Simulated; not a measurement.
The cell is COD entry 1539399, as deposited and not checked against the literature; nothing was relaxed.

Input and log of a run on YIn3: DFT, PBE, all-electron LAPW, scalar-relativistic.

Command: `dft run input.yaml --threads 1 --pin off --max-ram 4096MiB --backend cpu --events-out ev --progress --plain --runs-dir out` The run took 54 s on 1 thread of Arm Neoverse V2, on a shared host, peak memory 0.49 GiB.

```yaml
crystal:
  lattice:
    - [4.6, 0.0, 0.0]
    - [0.0, 4.6, 0.0]
    - [0.0, 0.0, 4.6]
  atoms:
    - { symbol: "Y", position: [0.0, 0.0, 0.0] }
    - { symbol: In, position: [0.0, 0.5, 0.5] }
    - { symbol: In, position: [0.5, 0.0, 0.5] }
    - { symbol: In, position: [0.5, 0.5, 0.0] }
kpoints:
  mp_grid: { grid: [8, 8, 8] }
  band_path:
    path:
      - [0.0, 0.0, 0.0]
      - [0.0, 0.5, 0.0]
      - [0.5, 0.5, 0.0]
      - [0.0, 0.0, 0.0]
      - [0.5, 0.5, 0.5]
      - [0.0, 0.5, 0.0]
      - [0.5, 0.5, 0.5]
      - [0.5, 0.5, 0.0]
    npoints: 14
scf:
  occupations: { method: fermi_dirac, width: 0.08 }
hamiltonian:
  xc: pbe
  pseudopotentials: { kind: all_electron, lapw: { basis_error: 0.001 } }
output:
  forces: true
  stress: true
  eigenvalues: true
  populations: true
  dos: { projected: true, de: 0.2, e_range: [-14, 8] }
```

What the program printed:

```
Y: projections on atomic orbitals take those of the free atom 1s2 2s2 2p6 3s2 3p6 3d10 4s2 4p6 4d1 5s2, of charge +0.00 (hamiltonian.pseudopotentials.projection_atoms)
In: projections on atomic orbitals take those of the free atom 1s2 2s2 2p6 3s2 3p6 3d10 4s2 4p6 4d10 5s2 5p1, of charge +0.00 (hamiltonian.pseudopotentials.projection_atoms)
LAPW: plane waves up to 6.848 Å⁻¹, error target 1.0e-3 eV per atom; small_component_spin mean_spin; Y in spheres of 1.626 Å, 21 of its electrons in bands, Dirac shells []; In in spheres of 1.626 Å, 21 of its electrons in bands, Dirac shells []
Engine: dft
Pseudopotentials: kind: all_electron
Pseudopotential: Y, LAPW, valence charge 21, Koelling and Harmon's equation, gaussian nucleus
Pseudopotential: In, LAPW, valence charge 21, Koelling and Harmon's equation, gaussian nucleus
Functional definition: PBE
  parameter kappa = 0.804
  parameter beta = 0.06672455060314922
  exchange = pbe_x(kappa = kappa, mu = beta*pi^2/3)
  correlation = pbe_c(beta = beta)
Crystal: 4 atoms, lattice volume = 97.336 Å³
Basis set: ecut = 178.6782916523393 eV, 515 PW (Γ), exchange–correlation at level 2
Bands: 51, of which v1, the nominal top of the filled ones, is band 42 counted from 1 (41 counted from 0)
Symmetry: 48 space group operations
Space group: Pm-3m (ITA 221), of the structure as read, at distance tolerance 4.6e-5 Å
k-points: 35 of 512
Non-local potential: Y, projectors of the file, none
Non-local potential: In, projectors of the file, none
Initial density: superposition of atomic densities (chi_scale 0.1, normalization cell, long waves kept (reshape's long-wave potential 0.00 eV rms))
Initial wavefunctions: plane waves of lowest kinetic energy (no species holds an atomic orbital)
Functional: x = pbe(κ = 0.804, μ = 0.2195149727645171), c = pbe(β = 0.06672455060314922)
iter 1 solved again at ethr=3.91e-4 eV; its pass at ethr=1.00e-1 eV (dr2=3.28e-1 eV) is discarded
SCF iter   1: F=—  HF=-572259.272802 eV  |F-HF|=—  |Δ(HF+E_count)|=         —  Δρ=1.14e-2  dr2=3.28e-1  ethr=3.91e-4  ⟨swp⟩=2.8  Hψ=11364  notcnv=0
preconditioner: auto → Kerker (q_TF=auto, 2.662 Å⁻¹)  [metal: Δε(μ)=0.082 eV  Ē_g=15.724 eV  σ=0.080 eV  W_gap=0.25  n_scr=26 (ndim 8)  ℏωp=26.1 eV  f_vac=0.000  D(μ)=1.52/eV (n_scr^D=6)]
SCF iter   2: F=—  HF=-572259.012399 eV  |F-HF|=—  |Δ(HF+E_count)|=   2.60e-1  Δρ=6.86e-3  dr2=9.82e-2  ethr=3.91e-4  ⟨swp⟩=2.0  Hψ=5715  notcnv=0
SCF iter   3: F=—  HF=-572258.983791 eV  |F-HF|=—  |Δ(HF+E_count)|=   2.86e-2  Δρ=4.95e-3  dr2=5.69e-2  ethr=1.17e-4  ⟨swp⟩=2.0  Hψ=5479  notcnv=0
SCF iter   4: F=—  HF=-572258.971261 eV  |F-HF|=—  |Δ(HF+E_count)|=         —  Δρ=2.20e-3  dr2=1.14e-2  ethr=6.77e-5  ⟨swp⟩=2.0  Hψ=5473  notcnv=0
the basis was enlarged: its passes take 125.1 KiB over the memory plan, 1 of 1 planned eigensolver slots
iter 5 solved again at ethr=7.99e-7 eV; its pass at ethr=1.36e-5 eV (dr2=6.71e-4 eV) is discarded
SCF iter   5: F=—  HF=-572258.969140 eV  |F-HF|=—  |Δ(HF+E_count)|=   2.12e-3  Δρ=5.19e-4  dr2=6.70e-4  ethr=7.99e-7  ⟨swp⟩=2.0  Hψ=9148  notcnv=0
SCF iter   6: F=—  HF=-572258.968948 eV  |F-HF|=—  |Δ(HF+E_count)|=   1.92e-4  Δρ=2.30e-4  dr2=8.29e-5  ethr=7.98e-7  ⟨swp⟩=2.1  Hψ=5483  notcnv=0
SCF iter   7: F=—  HF=-572258.968882 eV  |F-HF|=—  |Δ(HF+E_count)|=   6.61e-5  Δρ=1.33e-4  dr2=1.94e-5  ethr=9.86e-8  ⟨swp⟩=2.2  Hψ=5487  notcnv=0
SCF iter   8: F=—  HF=-572258.968894 eV  |F-HF|=—  |Δ(HF+E_count)|=   1.20e-5  Δρ=4.25e-5  dr2=5.84e-6  ethr=2.31e-8  ⟨swp⟩=3.0  Hψ=5568  notcnv=0
SCF iter   9: F=—  HF=-572258.968892 eV  |F-HF|=—  |Δ(HF+E_count)|=   1.36e-6  Δρ=1.61e-5  dr2=7.38e-7  ethr=6.95e-9  ⟨swp⟩=2.1  Hψ=5482  notcnv=0
SCF iter  10: F=—  HF=-572258.968892 eV  |F-HF|=—  |Δ(HF+E_count)|=   8.84e-8  Δρ=7.89e-6  dr2=1.52e-7  ethr=8.79e-10  ⟨swp⟩=2.0  Hψ=5480  notcnv=0
SCF iter  11: F=-572258.968892 eV  HF=-572258.968892 eV  |F-HF|=5.59e-9  |Δ(HF+E_count)|=   1.30e-8  Δρ=1.62e-6  dr2=5.06e-9  ethr=1.81e-10  ⟨swp⟩=2.1  Hψ=5484  notcnv=0
SCF 1 converged in 11 iterations: F = -572258.968892 eV  dr2 = 5.06e-9
NSCF: frozen V_eff on 99 k-points
SCF converged after 11 iterations
Free energy (F): -572258.968892 eV
Harris-Foulkes:  -572258.968892 eV  (|F-HF|=5.59e-9)
Internal energy: -572258.938054 eV  (E = F + TS)
E sigma→0 (E₀):  -572258.953473 eV
Entropy (-TS):   -0.030839 eV (-7.710 meV/atom)
Fermi energy:    14.978518 eV
--- Per-component energies (eV) ---
  E_band       = -2923.499241
  E_kinetic    = 598965.208601
  E_xc         = -16047.032470
  E_electrostatic = -1155177.114185  (all electrons and nuclei)
  E_smearing   = -0.030839  (= −TS)
  E_closure    = 0.000000  (closes the sum)
  E_atoms      = -572245.010384  (free atoms, spherical and without spin; not in F)
  Σ components = -572258.968892   (vs F -572258.968892, Δ=0.00e0)
  Basis errors (estimates in eV, not in F): energy 1.9e-4 per atom: plane waves 1.6e-4 (8.1e-5 summed), levels above the bands 6.5e-33, relativity 4.9e-8, radial functions 2.8e-5, core shells 1.1e-6; eigenvalues (radial functions only) 1.4e-6; not estimated: angular momenta, meshes, grids; target (lapw.basis_error) 1.0e-3; muffin-tin radii Y 1.626 Å, In 1.626 Å
--- Forces (eV/Å), atoms counted from 1 ---
  atom   1  Y     -0.00000000     0.00000000     0.00000000
  atom   2  In     0.00000000    -0.00000000     0.00000000
  atom   3  In     0.00000000     0.00000000    -0.00000000
  atom   4  In     0.00000000    -0.00000000     0.00000000
  max |Σ_I F_I| component: 4.77e-31 eV/Å
--- Stress (GPa, compression-positive) ---
        2.091903       0.000000       0.000000
        0.000000       2.091903       0.000000
        0.000000       0.000000       2.091903
  P = ⅓ Tr σ = 2.0919 GPa (20.919 kbar)
--- Band table (eV; the first three rows and the last of 35) ---
  k-point 0: bands = ["-130.8535", "-130.8535", "-130.8496", "-130.8496", "-130.8496", "-100.4516", "-100.4509", "-100.4509", "-58.9539", "-58.9539", "-58.9539", "-58.9172", "-58.9172", "-58.9172", "-58.9168", "-58.9168", "-58.9168", "-27.7792", "-7.8160", "-7.8160", "-7.8160", "0.1540", "0.1578", "0.1578", "0.1578", "0.3476", "0.3476", "0.4986", "0.4986", "0.4986", "0.5948", "0.5948", "0.7497", "0.7771", "0.7771", "0.7771", "5.6403", "12.1300", "12.1300", "13.3886", "13.3886", "13.3886", "17.0186", "17.0186", "17.0186", "17.7316", "18.5912", "18.5912", "18.9235", "18.9235", "18.9235"]
  k-point 1: bands = ["-130.8535", "-130.8535", "-130.8496", "-130.8496", "-130.8496", "-100.4516", "-100.4510", "-100.4509", "-58.9539", "-58.9539", "-58.9539", "-58.9173", "-58.9172", "-58.9172", "-58.9169", "-58.9169", "-58.9168", "-27.7790", "-7.8219", "-7.8164", "-7.8164", "0.1625", "0.1706", "0.1784", "0.1784", "0.3528", "0.3625", "0.4939", "0.5013", "0.5013", "0.5830", "0.5952", "0.7383", "0.7519", "0.7519", "0.7771", "5.7668", "11.2770", "12.2273", "13.4191", "13.4191", "14.0537", "16.7701", "16.7701", "17.0255", "17.2394", "18.0849", "18.8084", "19.3743", "19.3743", "20.3006"]
  k-point 2: bands = ["-130.8535", "-130.8535", "-130.8496", "-130.8496", "-130.8496", "-100.4515", "-100.4510", "-100.4509", "-58.9538", "-58.9538", "-58.9537", "-58.9174", "-58.9172", "-58.9172", "-58.9169", "-58.9169", "-58.9168", "-27.7787", "-7.8360", "-7.8174", "-7.8174", "0.1746", "0.2158", "0.2377", "0.2377", "0.3659", "0.4031", "0.4819", "0.5072", "0.5072", "0.5485", "0.5958", "0.6827", "0.6827", "0.7064", "0.7771", "6.1412", "9.9966", "12.5215", "13.4792", "13.4792", "14.9470", "15.8817", "16.4652", "16.4652", "17.0426", "18.4061", "19.6192", "19.7872", "19.7872", "20.3156"]
  k-point 34: bands = ["-130.8535", "-130.8535", "-130.8496", "-130.8496", "-130.8496", "-100.4512", "-100.4512", "-100.4512", "-58.9596", "-58.9505", "-58.9505", "-58.9203", "-58.9203", "-58.9203", "-58.9142", "-58.9142", "-58.9142", "-27.7768", "-7.8399", "-7.8399", "-7.8399", "0.2754", "0.2803", "0.2803", "0.2803", "0.3576", "0.3576", "0.3576", "0.5283", "0.5283", "0.5283", "0.5542", "0.5542", "0.7442", "0.7442", "0.7442", "10.0206", "10.0206", "10.0206", "11.2491", "12.5751", "12.5751", "12.5751", "16.9038", "17.9409", "17.9409", "19.2586", "19.2586", "19.2586", "23.6117", "23.6117"]
--- Löwdin populations: 4 sites ---
  site symbol       q [e]
     0      Y     38.6405
     1     In     49.1066
     2     In     49.1066
     3     In     49.1066
  spilling = 0.000213 (of n_electrons = 186.000000)
```
